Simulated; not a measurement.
**Yb, fcc: geometry optimisation**

Computed with an electronic-structure code, DFT, RPBE, plane waves (420 eV) with PAW, scalar-relativistic. The PAW files were generated under PBE, with cores re-solved for the functional.

k-point mesh 10×10×10, Fermi-Dirac smearing 0.05 eV, starting moments 1.00 μB. Cell and atoms relax.

Starting structure:

```xyz
1
Lattice="0.0000 2.7431 2.7431 2.7431 0.0000 2.7431 2.7431 2.7431 0.0000" Properties=species:S:1:pos:R:3 pbc="T T T"
Yb    0.0000    0.0000    0.0000
```

Problem. The pressure at the start is -1.0 GPa. By how much does the volume change?

Solution. From 41.28 to 38.67 Å³ per atom, -6.3 %. The final cell has a = 5.368 Å.

Problem. How much energy does the relaxation gain?

Solution. 8.4 meV per atom.

Problem. Which magnetic state does it end in?

Solution. non-magnetic.

Semilocal functionals delocalise ytterbium's f shell and shrink the cell.

The RPBE relaxation behind this took 8.7 s of wall time on 4 threads (processor not recorded). The program was a development build.
